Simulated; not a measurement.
Crystal: AlTlF4.

```
Tl Al F
1.0
     3.64920    0.00000    0.00000
     0.00000    3.64920    0.00000
     0.00000    0.00000    6.41370
Tl Al F
1 1 4
Direct
  0.50000 0.50000 0.50000
  0.00000 0.00000 0.00000
  0.00000 0.00000 0.72630
  0.00000 0.00000 0.27370
  0.00000 0.50000 0.00000
  0.50000 0.00000 0.00000
```

| Quantity | Value |
| --- | --- |
| Program | unnamed code |
| Task | single point |
| Functional | PBE |
| Potentials or basis | built-in PAW |
| Cutoff | 420 eV (not typed: the program's choice for these potentials) |
| k mesh | 7 × 7 × 4 |
| Occupations | fermi-dirac, width 0.05 eV |
| Spin | no spin polarisation |

On this cell: pressure 4.2 GPa; largest force 0.709 eV/Å; band gap on the k mesh 4.53 eV, indirect (least direct gap 4.68 eV).

The same run follows on a disturbed copy (atoms moved at random, drawn with an rms of 0.05 Å):

```
CELL_PARAMETERS angstrom
3.64920 0.00000 0.00000
0.00000 3.64920 0.00000
0.00000 0.00000 6.41370
ATOMIC_POSITIONS crystal
Tl 0.50373 0.49717 0.49978
Al 0.98432 0.01181 0.01096
F 0.99647 0.00341 0.73132
F 0.01245 0.98858 0.27181
F 0.00095 0.49926 0.00004
F 0.50248 0.00415 0.00260
```

Task: What changes?

Result: The energy moves by +24.8 meV/atom; pressure 5.7 GPa; largest force 2.257 eV/Å; band gap on the k mesh 4.49 eV, indirect (least direct gap 4.64 eV).

Forces on the atoms (eV/Å):
```
Tl  -0.006  0.002  0.233
Al   0.783 -0.507 -2.055
F    0.046 -0.045 -0.538
F   -0.071  0.072  2.057
F   -0.030  0.498  0.181
F   -0.723 -0.020  0.121
```

Stress tensor (GPa, compression positive):
```
 4.66  0.10 -0.19
 0.10  4.17  0.21
-0.19  0.21  8.21
```

Caveats: odd divisions of the mesh miss points on the zone boundary, where band edges often lie, so the gap on the mesh can be too wide; spin-orbit coupling is left out, which as a rule narrows the gap of such compounds by several tenths of an eV.

A k mesh can miss the band edges.

Cost: of two timed runs behind this (PBE single point; inputs of 6 atoms), the shorter needed 3.3 s of wall time and the longer 20 s, on one thread of Intel Xeon at 2.3 GHz. Launch command: `dft run input.yaml --threads 1 --pin off --max-ram 3584MiB --backend cpu --events-out ev --progress --plain --runs-dir out`. The hosts were shared, and the program was a development build.
